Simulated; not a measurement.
NdRu2, single run

The command:

```bash
dft run input.yaml --threads 1 --pin off --max-ram 2560MiB --backend cpu --events-out ev --progress --plain --runs-dir out
```

Input:

```yaml
crystal:
  lattice:
    - [0.0, 3.75677864, 3.75677864]
    - [3.75677864, 0.0, 3.75677864]
    - [3.75677864, 3.75677864, 0.0]
  atoms:
    - { symbol: Ru, position: [0.625, 0.625, 0.625], spin: 0.3 }
    - { symbol: Ru, position: [0.125, 0.625, 0.625], spin: 0.3 }
    - { symbol: Ru, position: [0.625, 0.625, 0.125], spin: 0.3 }
    - { symbol: Ru, position: [0.625, 0.125, 0.625], spin: 0.3 }
    - { symbol: Nd, position: [0.0, 0.0, 0.0], spin: -3.1 }
    - { symbol: Nd, position: [0.25, 0.25, 0.25], spin: -3.1 }
kpoints:
  mp_grid: { grid: [4, 4, 4], shift: [0, 0, 0] }
magnetization:
  spin_polarized: true
scf:
  occupations: { method: fermi_dirac, width: 0.0198 }
  max_iter: 5
hamiltonian:
  pseudopotentials: { kind: paw }
  xc: pbe
basis:
  ecutwfc: 420
output:
  forces: true
  stress: true
  eigenvalues: true
```

Origin of the cell: a database entry, scaled a little.

Output (shortened):

```
SCF iter   1: F=—  HF=-38186.418561 eV  Δρ=1.10e-1  dr2=8.69e1  dr2_m=1.42e0  M=-5.997 μB ∫|m|=7.378 μB  defer=15
SCF iter   2: F=—  HF=-38180.016191 eV  Δρ=6.05e-2  dr2=2.45e1  dr2_m=6.20e-1  M=-5.226 μB ∫|m|=7.557 μB  defer=51
SCF iter   3: F=—  HF=-38176.203455 eV  Δρ=1.74e-2  dr2=4.02e-1  dr2_m=1.01e-1  M=-4.738 μB ∫|m|=7.885 μB
SCF iter   4: F=—  HF=-38177.222326 eV  Δρ=4.84e-3  dr2=3.78e-2  dr2_m=7.22e-3  M=-4.988 μB ∫|m|=7.860 μB
SCF iter   5: F=—  HF=-38177.329364 eV  Δρ=2.35e-3  dr2=7.27e-3  dr2_m=1.41e-3  M=-5.172 μB ∫|m|=7.889 μB
Error: did not converge after 5 iterations: dr2 = 7.27e-3 (threshold 1.00e-7), under the density mixer `msr1`, which `scf.mixing.algorithm: auto` chose by the deck's other keys (type `scf.mixing.algorithm: msr1` to keep it); […]
```

**Question.** What went wrong?

**Answer.** It holds too few SCF iterations: `scf.max_iter` typed as 5. No converged result was reached.

It ran for 7.8 s on 1 thread of Intel(R) Xeon(R) 6975P-C (Granite Rapids), with other jobs on the host, peak memory 0.44 GiB, from the program's own first density.
